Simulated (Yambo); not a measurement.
# AlP in Yambo: convergence with bands in self energy

The system is AlP.

```xyz
2
Lattice="0.0000 2.7255 2.7255 2.7255 0.0000 2.7255 2.7255 2.7255 0.0000" Properties=species:S:1:pos:R:3 pbc="T T T"
P     4.0882    4.0882    4.0882
Al    0.0000    0.0000    0.0000
```

* Program: Yambo 5.3.0
* Task: G0W0 quasiparticle levels
* Functional: PBEsol
* Potentials or basis: PseudoDojo 0.4.1 SR PBEsol standard
* Cutoff: 599 eV
* Density cutoff: 2395 eV
* k mesh: 6 × 6 × 6
* Occupations: fixed
* Spin: no spin polarisation
* k mesh of the self-consistent run: 8 × 8 × 8
* Random integration of the Coulomb term: yes
* Direction of the field or of q to 0: x + y + z
* Broadening: 0.1 eV
* States corrected: Γ and the k points of the band edges
* Frequency dependence of W: plasmon pole
* Terminator of the band sum in the self-energy: none
* Quasiparticle equation: linearised (Newton)
* Imaginary frequency of the plasmon-pole fit: 27.2114 eV
* Bands in the response: 154
* Bands in the self-energy: 24
* Cutoff of the response matrix: 8 Ry
* Cutoff of exchange and Vxc: 44 Ry
* Bands corrected (first, last): [4, 5]

These are the settings of the first run; the series varies bands in self energy, with any setting tied to it.

Q: The values tried are 24, 44, 84, 154, loosest first. From which on does the quasiparticle gap at the points computed stay within 0.05 eV of the tightest run that finished?

A: From 84 on.

| bands in self energy | quasiparticle gap at the points computed (eV) |
| --- | --- |
| 24 | 2.216 |
| 44 | 2.292 |
| 84 | 2.358 |
| 154 | 2.384 |

The tightest run that finished is the yardstick and may itself not be fully converged.

Caveat, for the tightest run too: this version prints the column dSc/dw multiplied by 27.2.

Cost: 4 timed runs behind this (inputs of 2 atoms) took 18 to 98 s of wall time each, on one thread of Arm Neoverse V1. The hosts were shared with other jobs, which can slow a run. The ground-state runs before Yambo's aren't counted.
